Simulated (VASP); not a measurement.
# Settings for Li₂O: equation of state

Li₂O, Fm-3m (no. 225), 3 atoms in the cell. PBE; PAW potentials O_GW, Li_sv_GW (PBE set). VASP 6.6.1.

Wanted: equilibrium volume within 0.125 %; bulk modulus within 1 %.

What the run is for: choice of potentials; Volumes (times the given one): 0.91, 0.94, 0.97, 1, 1.03, 1.06, 1.09.

## Potentials and cutoff

| Potentials and cutoff | Equilibrium volume (Å³/atom) | Bulk modulus (GPa) |
|---|---|---|
| O_GW Li_sv_GW, ENCUT 700 | 8.255 | 80.01 |
| O_h Li_sv, ENCUT 1220 | 8.254 | 80.77 |
| O Li_sv, ENCUT 800 | 8.256 | 80.62 |
| O_GW Li_GW, ENCUT 660 | 8.346 | 80.87 |
| O Li, ENCUT 640 | 8.304 | 80.04 |
| O_s Li_sv, ENCUT 800 | 8.26 | 80.68 |

Chosen: O_GW Li_sv_GW, ENCUT 700.

The chosen settings are those of the reference run.

## The input

INCAR:
```
SYSTEM = Li2O
GGA = PE
ISMEAR = 0
SIGMA = 0.03
LWAVE = .FALSE.
LCHARG = .FALSE.
ISIF = 2
NSW = 0
ENCUT = 700
PREC = Accurate
LASPH = .TRUE.
LREAL = .FALSE.
ALGO = Normal
EDIFF = 1E-7
NELM = 120
GGA_COMPAT = .FALSE.
EFERMI = MIDGAP
```

KPOINTS:
```
k-points
0
Gamma
  8 8 8
```

POSCAR.step1:
```
Li2O
1.0
    0.0000000000      2.2548431446      2.2548431446
    2.2548431446      0.0000000000      2.2548431446
    2.2548431446      2.2548431446      0.0000000000
O Li
1 2
Direct
    0.0000000000      0.0000000000      0.0000000000
    0.2500000000      0.2500000000      0.2500000000
    0.7500000000      0.7500000000      0.7500000000
```

POSCAR.step2:
```
Li2O
1.0
    0.0000000000      2.2793542295      2.2793542295
    2.2793542295      0.0000000000      2.2793542295
    2.2793542295      2.2793542295      0.0000000000
O Li
1 2
Direct
    0.0000000000      0.0000000000      0.0000000000
    0.2500000000      0.2500000000      0.2500000000
    0.7500000000      0.7500000000      0.7500000000
```

POSCAR.step3:
```
Li2O
1.0
    0.0000000000      2.3033491952      2.3033491952
    2.3033491952      0.0000000000      2.3033491952
    2.3033491952      2.3033491952      0.0000000000
O Li
1 2
Direct
    0.0000000000      0.0000000000      0.0000000000
    0.2500000000      0.2500000000      0.2500000000
    0.7500000000      0.7500000000      0.7500000000
```

POSCAR.step4:
```
Li2O
1.0
    0.0000000000      2.3268543819      2.3268543819
    2.3268543819      0.0000000000      2.3268543819
    2.3268543819      2.3268543819      0.0000000000
O Li
1 2
Direct
    0.0000000000      0.0000000000      0.0000000000
    0.2500000000      0.2500000000      0.2500000000
    0.7500000000      0.7500000000      0.7500000000
```

POSCAR.step5:
```
Li2O
1.0
    0.0000000000      2.3498940425      2.3498940425
    2.3498940425      0.0000000000      2.3498940425
    2.3498940425      2.3498940425      0.0000000000
O Li
1 2
Direct
    0.0000000000      0.0000000000      0.0000000000
    0.2500000000      0.2500000000      0.2500000000
    0.7500000000      0.7500000000      0.7500000000
```

POSCAR.step6:
```
Li2O
1.0
    0.0000000000      2.3724905637      2.3724905637
    2.3724905637      0.0000000000      2.3724905637
    2.3724905637      2.3724905637      0.0000000000
O Li
1 2
Direct
    0.0000000000      0.0000000000      0.0000000000
    0.2500000000      0.2500000000      0.2500000000
    0.7500000000      0.7500000000      0.7500000000
```

POSCAR.step7:
```
Li2O
1.0
    0.0000000000      2.3946646579      2.3946646579
    2.3946646579      0.0000000000      2.3946646579
    2.3946646579      2.3946646579      0.0000000000
O Li
1 2
Direct
    0.0000000000      0.0000000000      0.0000000000
    0.2500000000      0.2500000000      0.2500000000
    0.7500000000      0.7500000000      0.7500000000
```

Commands (each step's output is kept before the next begins):
```
cat potpaw_PBE.64/O_GW/POTCAR potpaw_PBE.64/Li_sv_GW/POTCAR > POTCAR
cp POSCAR.step1 POSCAR
mpirun -np 1 vasp_std > vasp.out
cp POSCAR.step2 POSCAR
mpirun -np 1 vasp_std > vasp.out
cp POSCAR.step3 POSCAR
mpirun -np 1 vasp_std > vasp.out
cp POSCAR.step4 POSCAR
mpirun -np 1 vasp_std > vasp.out
cp POSCAR.step5 POSCAR
mpirun -np 1 vasp_std > vasp.out
cp POSCAR.step6 POSCAR
mpirun -np 1 vasp_std > vasp.out
cp POSCAR.step7 POSCAR
mpirun -np 1 vasp_std > vasp.out
```

Limits: Total energies under different potentials can't be compared; the cell and the gap can.

The chosen input took VASP 6.6.1 49 s on 1 core (AMD EPYC 9R45 (Zen 5)), a shared host.
